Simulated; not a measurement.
Runs of the program on TaRu. Symmetry: P4/mmm, No. 123, tetragonal system. The conventional cell has a = 3.053 Å, b = 3.053 Å, c = 3.389 Å, α = 90.00°, β = 90.00°, γ = 90.00°. Ta (site symmetry 4/mmm) has 8 Ru at 2.74 Å and 4 Ta at 3.05 Å as nearest neighbours. Around Ru (site symmetry 4/mmm) lie 8 Ta at 2.74 Å and 4 Ru at 3.05 Å.

| task | level | potentials or basis | spin | U | fixed moment (μB) | k mesh | cutoff (eV) | smearing | start of the occupations | double counting | hubbard projectors | basis error allowed | mesh quality | gap on the mesh (eV) | pressure (GPa) |
| --- | --- | --- | --- | --- | --- | --- | --- | --- | --- | --- | --- | --- | --- | --- | --- |
| single point | PBE | all-electron LAPW, scalar-relativistic | off | - | - | 4 × 4 × 4 | 254 | fermi-dirac 0.04 eV | - | - | - | 0.002 eV/atom | coarse | none | 2.4 |
| single point | PBE | all-electron LAPW, scalar-relativistic | off | - | - | 4 × 4 × 3 | 242 | fermi-dirac 0.04 eV | - | - | - | 0.003 eV/atom | coarse | none | 2.3 |
| electron localisation function | LDA | all-electron PAW datasets made for the crystal | off | - | - | - | 260 | fermi-dirac 0.1 eV | - | - | - | - | not flagged | none | (a) |
| projected density of states | SVWN5 | all-electron LAPW, scalar-relativistic | collinear, ferromagnetic start | - | 1.0 | 9 × 9 × 8 | 274 | tetrahedron | - | - | - | 0.001 eV/atom | not flagged | - | -9.0 |

Alike in all rows: cell as given.

**Question.** Fill in the values left out.

**Answer.** (a) -10.3.

Caveats: some runs use coarse meshes; the program warned that the printed levels may be off, so bands, gaps and densities of states are rough (some runs); the total moment is fixed, so each spin has its own Fermi level (some runs); with tetrahedron occupations forces and stress needn't match the slope of the energy (some runs).

A k mesh can miss the band edges, and the runs leave out spin-orbit coupling on Ru, Ta.

A gap of «none» marks a metal or a gap under the smearing width.

The runs don't all hold the same shells in valence.

Run times: 4 timed runs behind this (inputs of 2 atoms) needed 3.2 to 52 s of wall time each, on one thread of Intel Xeon 6975P-C (Granite Rapids) or Intel Xeon Platinum 8259CL (Skylake/Cascade Lake). Launch command: `dft run input.yaml --threads 1 --pin off --max-ram 2560MiB --backend cpu --events-out ev --progress --plain --runs-dir out`. The hosts were shared, so the times are rough. The program was a development build.
